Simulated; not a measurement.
# Lu2Si2O7 (C2/m): the equilibrium volume, part 2 of 2

At what volume is Lu2Si2O7 (C2/m) free of pressure?

DFT PBEsol, scalar-relativistic, plane waves, PAW. The steps go on from the part before.

## 3. Full relaxation

Input file input.yaml:

```yaml
crystal:
  lattice:
    - [3.39223245, -4.43217594, 0.0]
    - [3.39223245, 4.43217594, 0.0]
    - [-0.98198156, 0.0, 4.62383055]
  atoms:
    - { symbol: Lu, position: [0.69282, 0.30718, 0.0] }
    - { symbol: Lu, position: [0.30718, 0.69282, 0.0] }
    - { symbol: Si, position: [0.2196, 0.2196, 0.4121] }
    - { symbol: Si, position: [0.7804, 0.7804, 0.5879] }
    - { symbol: O, position: [0.0, 0.0, 0.5] }
    - { symbol: O, position: [0.3832, 0.3832, 0.7156] }
    - { symbol: O, position: [0.6168, 0.6168, 0.2844] }
    - { symbol: O, position: [0.0857, 0.3877, 0.22] }
    - { symbol: O, position: [0.6123, 0.9143, 0.78] }
    - { symbol: O, position: [0.9143, 0.6123, 0.78] }
    - { symbol: O, position: [0.3877, 0.0857, 0.22] }
basis:
  ecutwfc: 420
kpoints:
  mp_grid: { grid: [4, 4, 6] }
hamiltonian:
  xc: pbesol
scf:
  occupations: { method: gaussian, width: 0.02 }
output:
  forces: true
  stress: true
  eigenvalues: true
relax:
  adjacent_minimum: "off"
  f_tol: 0.005
  max_steps: 80
  cell: { stress_tol: 0.05 }
```

On the command line:

```sh
> dft run input.yaml --threads 8 --pin off --max-ram 14336MiB --backend cpu --events-out ev --progress --plain --runs-dir out
```

The log of the run:

```text
Warning: RAYON_NUM_THREADS=8 ignored (pool sized by the plan → 8); use --threads N
Engine: dft, aarch64-unknown-linux-gnu
Pseudopotentials: kind: paw
Pseudopotential: Lu, paw, valence charge 25, recommended cutoff 420 eV (normal), Lu.paw
Pseudopotential: Si, paw, valence charge 4, recommended cutoff 420 eV (normal), Si.paw
Pseudopotential: O, paw, valence charge 6, recommended cutoff 420 eV (normal), O.paw
Functional definition: PBEsol
  exchange = pbesol_x
  correlation = pbesol_c
Crystal: 11 atoms, lattice volume = 139.038 Å³
Basis set: ecut = 420 eV, 2723 PW (Γ), exchange–correlation on 80×80×64 points (8 copies of the dense FFT grid, shifted against one another)
Bands: 61, of which v1, the nominal top of the filled ones, is band 50 counted from 1 (49 counted from 0)
Symmetry: 4 space group operations
Space group: C2/m (ITA 12), of the structure as read, at distance tolerance 5.2e-5 Å
k-points: 34 of 96
Non-local potential: Lu, projectors of the file, l = 0: 3, l = 1: 2, l = 2: 2, l = 3: 3
Non-local potential: Si, projectors of the file, l = 0: 2, l = 1: 2, l = 2: 2
Non-local potential: O, projectors of the file, l = 0: 2, l = 1: 2, l = 2: 1
PAW form: soft (Blöchl's): semilocal exchange-correlation on the pseudo side does not see the compensation charge
PAW frozen core: Lu, regenerated for the run's functional, and the local potential with it (the file was generated under x = pbe(κ = 0.804, μ = 0.2195149727645171), c = pbe(β = 0.06672455060314922))
PAW frozen core: Si, regenerated for the run's functional, and the local potential with it (the file was generated under x = pbe(κ = 0.804, μ = 0.2195149727645171), c = pbe(β = 0.06672455060314922))
PAW frozen core: O, regenerated for the run's functional, and the local potential with it (the file was generated under x = pbe(κ = 0.804, μ = 0.2195149727645171), c = pbe(β = 0.06672455060314922))
PAW one-centre angular grid: Lu, 590 points (default); XC on 64 Gauss nodes
PAW one-centre angular grid: Si, 110 points (default); XC on 64 Gauss nodes
PAW one-centre angular grid: O, 110 points (default); XC on 64 Gauss nodes
Initial density: superposition of atomic densities (neutral atoms: chi_scale 0, normalization atom), corrected by the library's trained network
Initial wavefunctions: pseudopotential atomic-orbital guess
Functional: x = pbesol(κ = 0.804, μ = 0.12345679012345678), c = pbesol(β = 0.046)
SCF iter   1: F=—  HF=-34409.963606 eV  |F-HF|=—  |Δ(HF+E_count)|=         —  Δρ=1.39e-2  dr2=2.16e-1  ethr=1.77e-3  ⟨swp⟩=8.5  Hψ=11549  notcnv=0  defer=11
preconditioner: auto → Resta (q_TF=auto, 2.582 Å⁻¹)  ε∞=5.3  [insulator: Δε(μ)=4.416 eV  Ē_g=14.809 eV  σ=0.020 eV  W_gap=1.00  n_scr=38 (ndim 8)  ℏωp=30.9 eV  f_vac=0.109  D(μ)=0.00/eV (n_scr^D=0)  ε∞_Penn≈5.3]
SCF iter   2: F=—  HF=-34409.907664 eV  |F-HF|=—  |Δ(HF+E_count)|=   5.59e-2  Δρ=2.18e-3  dr2=3.33e-3  ethr=2.16e-4  ⟨swp⟩=3.7  Hψ=4149  notcnv=0  defer=127
SCF iter   3: F=—  HF=-34409.907287 eV  |F-HF|=—  |Δ(HF+E_count)|=   3.78e-4  Δρ=1.15e-3  dr2=1.19e-3  ethr=3.33e-6  ⟨swp⟩=2.8  Hψ=3917  notcnv=0  defer=127
SCF iter   4: F=—  HF=-34409.907546 eV  |F-HF|=—  |Δ(HF+E_count)|=   2.59e-4  Δρ=3.51e-4  dr2=1.44e-4  ethr=1.19e-6  ⟨swp⟩=2.4  Hψ=3372  notcnv=0  defer=127
SCF iter   5: F=—  HF=-34409.907451 eV  |F-HF|=—  |Δ(HF+E_count)|=   9.48e-5  Δρ=1.74e-4  dr2=2.89e-5  ethr=1.44e-7  ⟨swp⟩=3.0  Hψ=4265  notcnv=0  defer=127
SCF iter   6: F=—  HF=-34409.907313 eV  |F-HF|=—  |Δ(HF+E_count)|=   1.38e-4  Δρ=8.80e-5  dr2=8.27e-6  ethr=2.89e-8  ⟨swp⟩=2.4  Hψ=4044  notcnv=0  defer=127
SCF iter   7: F=—  HF=-34409.907323 eV  |F-HF|=—  |Δ(HF+E_count)|=   1.07e-5  Δρ=4.17e-5  dr2=1.94e-6  ethr=8.27e-9  ⟨swp⟩=2.0  Hψ=3647  notcnv=0  defer=127
SCF iter   8: F=—  HF=-34409.907324 eV  |F-HF|=—  |Δ(HF+E_count)|=   2.74e-7  Δρ=1.48e-5  dr2=1.79e-7  ethr=1.94e-9  ⟨swp⟩=2.0  Hψ=3394  notcnv=0  defer=127
SCF iter   9: F=-34409.907324 eV  HF=-34409.907324 eV  |F-HF|=3.64e-8  |Δ(HF+E_count)|=   1.88e-7  Δρ=8.01e-6  dr2=7.76e-8  ethr=1.00e-10  ⟨swp⟩=15.2  Hψ=14843  notcnv=0
SCF 1 converged in 9 iterations: F = -34409.907324 eV  dr2 = 7.76e-8
relax step   1: F+E_penalty+E_count = -34409.90732390 eV  Δ(F+E_penalty+E_count) = +0.000e0 eV  max|allowed force component| = 4.568e-1 eV/Å  Δτ_max = 0.0000 Å  P = -0.960 GPa  Ω = 139.038 Å³  (9 SCF iters, dr2 threshold 1.00e-7 eV, accepted)
Crystal: 11 atoms, lattice volume = 136.697 Å³
Basis set: ecut = 420 eV, 2675 PW (Γ), exchange–correlation on 80×80×64 points (8 copies of the dense FFT grid, shifted against one another)
Initial density: handed on by an earlier stage of this run
Initial wavefunctions: those handed on with the density
iter 1 solved again at ethr=2.66e-5 eV; its pass at ethr=3.10e-3 eV (dr2=2.66e-2 eV) is discarded
SCF iter   1: F=—  HF=-34409.952145 eV  |F-HF|=—  |Δ(HF+E_count)|=         —  Δρ=3.51e-3  dr2=2.74e-2  ethr=2.66e-5  ⟨swp⟩=3.9  Hψ=12125  notcnv=0
preconditioner: auto → Resta (q_TF=auto, 2.590 Å⁻¹)  ε∞=5.3  [insulator: Δε(μ)=4.667 eV  Ē_g=14.974 eV  σ=0.020 eV  W_gap=1.00  n_scr=38 (ndim 8)  ℏωp=31.1 eV  f_vac=0.100  D(μ)=0.00/eV (n_scr^D=0)  ε∞_Penn≈5.3]
SCF iter   2: F=—  HF=-34409.945645 eV  |F-HF|=—  |Δ(HF+E_count)|=   6.50e-3  Δρ=1.76e-3  dr2=7.75e-3  ethr=2.66e-5  ⟨swp⟩=5.8  Hψ=4461  notcnv=0
SCF iter   3: F=—  HF=-34409.943399 eV  |F-HF|=—  |Δ(HF+E_count)|=   2.25e-3  Δρ=6.44e-4  dr2=7.84e-4  ethr=7.75e-6  ⟨swp⟩=4.8  Hψ=4555  notcnv=0
SCF iter   4: F=—  HF=-34409.942858 eV  |F-HF|=—  |Δ(HF+E_count)|=   5.41e-4  Δρ=3.77e-4  dr2=1.75e-4  ethr=7.84e-7  ⟨swp⟩=3.1  Hψ=5387  notcnv=0
SCF iter   5: F=—  HF=-34409.942704 eV  |F-HF|=—  |Δ(HF+E_count)|=   1.53e-4  Δρ=1.71e-4  dr2=4.28e-5  ethr=1.75e-7  ⟨swp⟩=3.1  Hψ=4908  notcnv=0
SCF iter   6: F=—  HF=-34409.942701 eV  |F-HF|=—  |Δ(HF+E_count)|=   3.18e-6  Δρ=6.28e-5  dr2=8.52e-6  ethr=4.28e-8  ⟨swp⟩=2.0  Hψ=3768  notcnv=0
SCF iter   7: F=-34409.942703 eV  HF=-34409.942703 eV  |F-HF|=1.86e-7  |Δ(HF+E_count)|=   1.89e-6  Δρ=1.88e-5  dr2=7.23e-7  ethr=1.10e-9  ⟨swp⟩=9.5  Hψ=16038  notcnv=0
SCF 2 converged in 7 iterations: F = -34409.942703 eV  dr2 = 7.23e-7
relax step   2: F+E_penalty+E_count = -34409.94270319 eV  Δ(F+E_penalty+E_count) = -3.538e-2 eV  max|allowed force component| = 1.535e-1 eV/Å  Δτ_max = 0.0234 Å  P = +1.293 GPa  Ω = 136.697 Å³  energy of the carried Pulay correction = +9.956e-3 eV  (7 SCF iters, dr2 threshold 1.10e-6 eV, accepted)
Crystal: 11 atoms, lattice volume = 137.424 Å³
Basis set: ecut = 420 eV, 2687 PW (Γ), exchange–correlation on 80×80×64 points (8 copies of the dense FFT grid, shifted against one another)
iter 1 solved again at ethr=2.36e-6 eV; its pass at ethr=3.10e-3 eV (dr2=2.36e-3 eV) is discarded
SCF iter   1: F=—  HF=-34409.944763 eV  |F-HF|=—  |Δ(HF+E_count)|=         —  Δρ=1.24e-3  dr2=2.13e-3  ethr=2.36e-6  ⟨swp⟩=5.7  Hψ=11361  notcnv=0
preconditioner: auto → Resta (q_TF=auto, 2.588 Å⁻¹)  ε∞=5.3  [insulator: Δε(μ)=4.631 eV  Ē_g=14.918 eV  σ=0.020 eV  W_gap=1.00  n_scr=38 (ndim 8)  ℏωp=31.0 eV  f_vac=0.104  D(μ)=0.00/eV (n_scr^D=0)  ε∞_Penn≈5.3]
SCF iter   2: F=—  HF=-34409.944231 eV  |F-HF|=—  |Δ(HF+E_count)|=   5.33e-4  Δρ=5.32e-4  dr2=4.73e-4  ethr=2.13e-6  ⟨swp⟩=3.7  Hψ=3940  notcnv=0
SCF iter   3: F=—  HF=-34409.943954 eV  |F-HF|=—  |Δ(HF+E_count)|=   2.77e-4  Δρ=2.30e-4  dr2=1.22e-4  ethr=4.73e-7  ⟨swp⟩=3.5  Hψ=4345  notcnv=0
SCF iter   4: F=—  HF=-34409.943930 eV  |F-HF|=—  |Δ(HF+E_count)|=   2.40e-5  Δρ=1.44e-4  dr2=2.90e-5  ethr=1.22e-7  ⟨swp⟩=3.1  Hψ=5409  notcnv=0
SCF iter   5: F=—  HF=-34409.943920 eV  |F-HF|=—  |Δ(HF+E_count)|=   9.35e-6  Δρ=5.65e-5  dr2=5.57e-6  ethr=2.90e-8  ⟨swp⟩=3.0  Hψ=4043  notcnv=0
SCF iter   6: F=—  HF=-34409.943919 eV  |F-HF|=—  |Δ(HF+E_count)|=   1.00e-6  Δρ=2.95e-5  dr2=1.72e-6  ethr=5.57e-9  ⟨swp⟩=2.0  Hψ=3727  notcnv=0
SCF iter   7: F=-34409.943920 eV  HF=-34409.943920 eV  |F-HF|=6.93e-8  |Δ(HF+E_count)|=   7.91e-7  Δρ=1.75e-5  dr2=3.76e-7  ethr=1.10e-9  ⟨swp⟩=11.9  Hψ=14568  notcnv=0
SCF 3 converged in 7 iterations: F = -34409.943920 eV  dr2 = 3.76e-7
relax step   3: F+E_penalty+E_count = -34409.94392014 eV  Δ(F+E_penalty+E_count) = -1.217e-3 eV  max|allowed force component| = 6.228e-2 eV/Å  Δτ_max = 0.0051 Å  P = +0.268 GPa  Ω = 137.424 Å³  energy of the carried Pulay correction = +6.844e-3 eV  (7 SCF iters, dr2 threshold 1.10e-6 eV, accepted)
[... 11 lines left out ...]
relax step   4: F+E_penalty+E_count = -34409.94347491 eV  Δ(F+E_penalty+E_count) = +4.452e-4 eV  max|allowed force component| = 1.674e-2 eV/Å  Δτ_max = 0.0036 Å  P = -0.104 GPa  Ω = 137.668 Å³  energy of the carried Pulay correction = +5.806e-3 eV  (6 SCF iters, dr2 threshold 4.67e-7 eV, accepted)
[... 9 lines left out ...]
relax step   5: F+E_penalty+E_count = -34409.94390216 eV  Δ(F+E_penalty+E_count) = -4.273e-4 eV  max|allowed force component| = 7.387e-3 eV/Å  Δτ_max = 0.0012 Å  P = +0.000 GPa  Ω = 137.591 Å³  energy of the carried Pulay correction = +6.132e-3 eV  (5 SCF iters, dr2 threshold 7.31e-8 eV, accepted)
[... 10 lines left out ...]
relax step   6: F+E_penalty+E_count = -34409.94392344 eV  Δ(F+E_penalty+E_count) = -2.127e-5 eV  max|allowed force component| = 9.518e-4 eV/Å  Δτ_max = 0.0003 Å  P = +0.001 GPa  Ω = 137.587 Å³  energy of the carried Pulay correction = +6.151e-3 eV  (6 SCF iters, dr2 threshold 3.41e-9 eV, accepted)
[... 10 lines left out ...]
relax step   7: F+E_penalty+E_count = -34409.93795965 eV  Δ(F+E_penalty+E_count) = +5.964e-3 eV  max|allowed force component| = 9.258e-4 eV/Å  Δτ_max = 0.0000 Å  P = -0.068 GPa  Ω = 137.587 Å³  stress off target by 9.05e-2 GPa  SCF on the basis re-selected at this cell (its energy is not comparable with the rows above)  (7 SCF iters)
[... 11 lines left out ...]
relax step   8: F+E_penalty+E_count = -34409.93822005 eV  Δ(F+E_penalty+E_count) = -2.604e-4 eV  max|allowed force component| = 1.220e-3 eV/Å  Δτ_max = 0.0005 Å  P = -0.002 GPa  Ω = 137.531 Å³  energy of the carried Pulay correction = +2.429e-4 eV  (6 SCF iters, dr2 threshold 2.05e-8 eV, accepted)
iter 1 solved again at ethr=4.23e-7 eV; its pass at ethr=3.10e-3 eV (dr2=4.23e-4 eV) is discarded
SCF iter   1: F=—  HF=-34409.938134 eV  |F-HF|=—  |Δ(HF+E_count)|=         —  Δρ=5.61e-6  dr2=1.22e-8  ethr=4.23e-7  ⟨swp⟩=4.3  Hψ=19629  notcnv=0
eigensolver tolerance schedule: the retry pair's looser diagonalisation over-reported the residual by 34690.90 of it (diagonalisation noise at an unbounded share of the residual, at the tolerance the schedule requests for it); recorded, not acted on — ethr = c·dr2/N_el stays at c = 1.0e-1
SCF iter   2: F=—  HF=-34409.937986 eV  |F-HF|=—  |Δ(HF+E_count)|=   1.48e-4  Δρ=3.18e-6  dr2=6.58e-9  ethr=1.22e-11  ⟨swp⟩=4.5  Hψ=7119  notcnv=0
SCF iter   3: F=—  HF=-34409.937986 eV  |F-HF|=—  |Δ(HF+E_count)|=   3.48e-9  Δρ=1.50e-6  dr2=2.29e-9  ethr=6.58e-12  ⟨swp⟩=2.9  Hψ=4434  notcnv=0
SCF iter   4: F=—  HF=-34409.937986 eV  |F-HF|=—  |Δ(HF+E_count)|=   1.50e-9  Δρ=5.57e-7  dr2=3.95e-10  ethr=2.29e-12  ⟨swp⟩=2.8  Hψ=4959  notcnv=0
SCF iter   5: F=—  HF=-34409.937986 eV  |F-HF|=—  |Δ(HF+E_count)|=  5.82e-11  Δρ=3.34e-7  dr2=1.53e-10  ethr=1.00e-12  ⟨swp⟩=2.1  Hψ=3762  notcnv=0
SCF iter   6: F=-34409.937986 eV  HF=-34409.937986 eV  |F-HF|=7.28e-12  |Δ(HF+E_count)|=  1.16e-10  Δρ=8.79e-8  dr2=6.34e-12  ethr=1.00e-12  ⟨swp⟩=6.3  Hψ=10799  notcnv=0
SCF 9 converged in 6 iterations: F = -34409.937986 eV  dr2 = 6.34e-12
relax step   9: F+E_penalty+E_count = -34409.93798619 eV  Δ(F+E_penalty+E_count) = +2.339e-4 eV  max|allowed force component| = 1.224e-3 eV/Å  Δτ_max = 0.0000 Å  P = -0.003 GPa  Ω = 137.531 Å³  stress off target by 5.65e-3 GPa  SCF on the basis re-selected at this cell (its energy is not comparable with the rows above)  (6 SCF iters)
basis re-selected at this cell: Δ(F+E_penalty+E_count) = +2.339e-4 eV, ΔP = -0.001 GPa vs the last step (what re-selecting the basis moved, of the pressure what is left beyond the Pulay correction that the steps carried, after the strain that the cell walked since its last selection, with what the two solves' SCF thresholds leave and, on support functions, any second-order correction that the steps lacked; it is no measure of the basis error at this ecutwfc). This SCF's stress stands 5.65e-3 GPa from its target on what of the cell is left free (relax.cell.stress_tol is 5.00e-2 GPa) and its largest allowed force component is 1.22e-3 eV/Å (relax.f_tol is 5.00e-3 eV/Å): within both
SCF converged after 6 iterations
Free energy (F): -34409.937986 eV
Harris-Foulkes:  -34409.937986 eV  (|F-HF|=7.28e-12)
Internal energy: -34409.937986 eV  (E = F + TS)
E sigma→0 (E₀):  -34409.937986 eV
Fermi energy:    10.098046 eV
--- Per-component energies (eV) ---
  E_band       = -120.819555
  E_kinetic    = 2169.318113
  E_local      = -18049.717441  (includes V_loc(G=0)·N_el)
  E_nonlocal   = 1552.847781
  E_hartree    = 7519.916031
  E_xc         = -1059.042981
  E_vxc        = -1272.091311  (∫ρ·V_xc dr)
  E_paw        = -16579.903080  (= ΣΔE_a)
  E_vpaw       = 438.973758  (= ΣTr[D̂ρ^β])
  E_aug_tail   = 0.017565  (compensation charges beyond the density's cutoff)
  E_ewald      = -9966.068446
  E_core_change = 2.694472  (= ΣΔE_core)
  E_smearing   = -0.000000  (= −TS)
  E_closure    = 0.000000  (closes the sum)
  Σ components = -34409.937986   (vs F -34409.937986, Δ=0.00e0)
--- Forces (eV/Å), atoms counted from 1 ---
  atom   1  Lu     0.00000000     0.00006318    -0.00000000
  atom   2  Lu     0.00000000    -0.00006318     0.00000000
  atom   3  Si     0.00050089     0.00000000     0.00122372
  atom   4  Si    -0.00050089    -0.00000000    -0.00122372
  atom   5  O      0.00000000     0.00000000     0.00000000
  atom   6  O     -0.00021394     0.00000000    -0.00063223
  atom   7  O      0.00021394    -0.00000000     0.00063223
  atom   8  O     -0.00005238    -0.00004449    -0.00035657
  atom   9  O      0.00005238    -0.00004449     0.00035657
  atom  10  O      0.00005238     0.00004449     0.00035657
  atom  11  O     -0.00005238     0.00004449    -0.00035657
  max |Σ_I F_I| component: 2.17e-19 eV/Å
--- Stress (GPa, compression-positive) ---
       -0.005122      -0.000000      -0.001793
       -0.000000      -0.004769      -0.000000
       -0.001797      -0.000000       0.000466
  P = ⅓ Tr σ = -0.0031 GPa (-0.031 kbar)
--- Band table (eV; the first three rows and the last of 34) ---
  k-point 0: bands = ["-45.2498", "-45.2315", "-16.3661", "-16.3570", "-16.2705", "-16.0788", "-16.0657", "-15.9309", "-10.9816", "-9.6944", "-9.4553", "-8.6629", "-8.6032", "-8.5396", "-8.5253", "0.2541", "1.6936", "3.0106", "3.3234", "3.6079", "3.9287", "4.1392", "4.2711", "4.3941", "5.1290", "5.1935", "5.3456", "5.6736", "5.6944", "5.7272", "5.9315", "5.9964", "6.0183", "6.0783", "6.0924", "6.1339", "6.1469", "6.1489", "6.1524", "6.2335", "6.2479", "6.5253", "6.5925", "6.6591", "6.8815", "6.9512", "7.1157", "7.2782", "7.5150", "7.7752", "12.4209", "14.1892", "14.6509", "14.9812", "15.0801", "15.1195", "15.2083", "16.3495", "16.7652", "16.7808", "17.7624"]
  k-point 1: bands = ["-45.2498", "-45.2315", "-16.3648", "-16.3568", "-16.2789", "-16.0805", "-16.0650", "-15.9305", "-10.9165", "-9.6830", "-9.4089", "-8.7151", "-8.6918", "-8.5815", "-8.5039", "0.1846", "1.9208", "2.9693", "3.4437", "3.5285", "4.0781", "4.1296", "4.2827", "4.4273", "5.1378", "5.2901", "5.3169", "5.5809", "5.6703", "5.7010", "5.9296", "5.9772", "5.9887", "6.0516", "6.0964", "6.1348", "6.1388", "6.1408", "6.1562", "6.2140", "6.2486", "6.3487", "6.5622", "6.7551", "6.8646", "6.9202", "7.0286", "7.3316", "7.5281", "7.6975", "12.8084", "14.3255", "14.7448", "14.9419", "15.0252", "15.1418", "15.2610", "16.4593", "16.7877", "16.9132", "17.6500"]
  k-point 2: bands = ["-45.2498", "-45.2315", "-16.3623", "-16.3562", "-16.2959", "-16.0835", "-16.0640", "-15.9296", "-10.7699", "-9.6758", "-9.2611", "-8.9139", "-8.7453", "-8.7362", "-8.4745", "0.0670", "2.4893", "2.9300", "3.4551", "3.6320", "3.7796", "4.3197", "4.5622", "4.6619", "5.0448", "5.2130", "5.3557", "5.3708", "5.5872", "5.6017", "5.9222", "5.9327", "5.9956", "6.0309", "6.0788", "6.1040", "6.1396", "6.1429", "6.1673", "6.2087", "6.2609", "6.2767", "6.4527", "6.5949", "6.6484", "6.9727", "7.0093", "7.4489", "7.5892", "7.6182", "13.7336", "14.5919", "14.7003", "14.9136", "14.9711", "15.3513", "15.3668", "16.3918", "16.9545", "17.1520", "17.9066"]
  k-point 33: bands = ["-45.2418", "-45.2395", "-16.4020", "-16.3941", "-16.1926", "-16.1863", "-16.0313", "-15.8963", "-10.7322", "-9.8107", "-9.2287", "-8.9453", "-8.6840", "-8.6189", "-8.4790", "0.2211", "2.2214", "2.4479", "2.9703", "3.4870", "3.5977", "4.2590", "4.4824", "4.8916", "5.1473", "5.2220", "5.5332", "5.5887", "5.7055", "5.7912", "5.8780", "5.8808", "6.0930", "6.1153", "6.1248", "6.1249", "6.1423", "6.1754", "6.2297", "6.2489", "6.3290", "6.4213", "6.6345", "6.7684", "6.7756", "7.0878", "7.1391", "7.2952", "7.5811", "7.6376", "13.8938", "14.1173", "15.0702", "15.2352", "15.4277", "15.7450", "15.8505", "15.9448", "16.1780", "16.8805", "17.5733"]
--- Relaxed structure (7 steps of the walk, 7 accepted, 2 SCFs on fresh bases) ---
  F+E_penalty+E_count = -34409.93798619 eV   max|allowed force component| = 1.224e-3 eV/Å   (the final SCF, on the basis selected at the relaxed cell)
  cell:  # Å, volume = 137.5311 Å³
    - [3.368233989079962, -4.4102405817194175, -0.005241200706518396]
    - [3.368233989079962, 4.4102405817194175, -0.005241200706518396]
    - [-0.9821785918554153, 0.0, 4.630734159489737]
  atoms:
    - { symbol: Lu, position: [0.6925143792759118, 0.30748562072408847, 0.0] }
    - { symbol: Lu, position: [0.30748562072408847, 0.6925143792759118, 0.0] }
    - { symbol: Si, position: [0.22147355307651898, 0.22147355307651898, 0.41077781615767356] }
    - { symbol: Si, position: [0.7785264469234809, 0.7785264469234809, 0.5892221838423264] }
    - { symbol: O, position: [-1.3877787807814457e-17, -1.3877787807814457e-17, 0.5] }
    - { symbol: O, position: [0.3870794984158029, 0.3870794984158029, 0.7162569120042509] }
    - { symbol: O, position: [0.6129205015841972, 0.6129205015841972, 0.28374308799574904] }
    - { symbol: O, position: [0.08417679866987193, 0.38938028415038045, 0.21855258088383636] }
    - { symbol: O, position: [0.6106197158496197, 0.9158232013301283, 0.7814474191161638] }
    - { symbol: O, position: [0.9158232013301283, 0.6106197158496197, 0.7814474191161638] }
    - { symbol: O, position: [0.38938028415038045, 0.08417679866987193, 0.21855258088383636] }
```

Wall time 62 s (8 threads of Arm Neoverse N1, shared host); peak memory 0.82 GiB.

Relaxation path:

```csv
step,energy from step 1 (meV/atom),largest force component (eV/Å),pressure (GPa),volume (Å³/atom)
1,0.0,0.457,-0.96,12.640
2,-3.2,0.154,1.29,12.427
3,-3.3,0.062,0.27,12.493
4,-3.3,0.017,-0.10,12.515
5,-3.3,0.007,0.00,12.508
6,-3.3,0.001,0.00,12.508
7,-2.8,0.001,-0.07,12.508
8,-2.8,0.001,0.00,12.503
9,-2.8,0.001,0.00,12.503
```

Step 1 is the start. Step 7 repeats a cell on a basis chosen anew, so the energy can jump there without a move. Step 9 repeats the geometry before it on a plane-wave basis chosen anew for the final cell, which leaves the energy as it was.

In short: volume 12.503 Å³/atom, pressure 0.00 GPa, gap on the mesh 4.65 eV.

## 4. The cell, before and after

How the cell compares, before and after:

| cell as typed | before | after | change |
| --- | --- | --- | --- |
| a (Å) | 5.581 | 5.549 | -0.6 % |
| b (Å) | 5.581 | 5.549 | -0.6 % |
| c (Å) | 4.727 | 4.734 | +0.1 % |
| α (°) | 97.25 | 97.29 | +0.03° |
| β (°) | 97.25 | 97.29 | +0.03° |
| γ (°) | 105.14 | 105.26 | +0.12° |
| volume (Å³/atom) | 12.640 | 12.503 | -1.1 % |
| shortest distance (Å) | 1.621 | 1.631 | +0.6 % |
| space group | C2/m | C2/m | same |

## 5. What came out

The summary covers parts 1 to 2. Changes of volume or cell count from the first structure of part 1.

| quantity | value |
| --- | --- |
| volume | 12.503 Å³/atom |
| pressure | 0.00 GPa |
| conventional cell | a = 6.736 Å, b = 8.820 Å, c = 4.734 Å, α = 90.00°, β = 102.06°, γ = 90.00° |
| gap on the mesh | 4.65 eV |

From the first run shown, the volume went from 12.64 to 12.50 Å³/atom (-1.1 %) in 2 runs, where the pressure is zero within 0.01 GPa. Spin–orbit coupling is left out, though the cell holds Lu; it splits the 4f levels.

These are semilocal Kohn-Sham gaps, which aren't the measured quantity. Such gaps usually fall short of the measured ones.
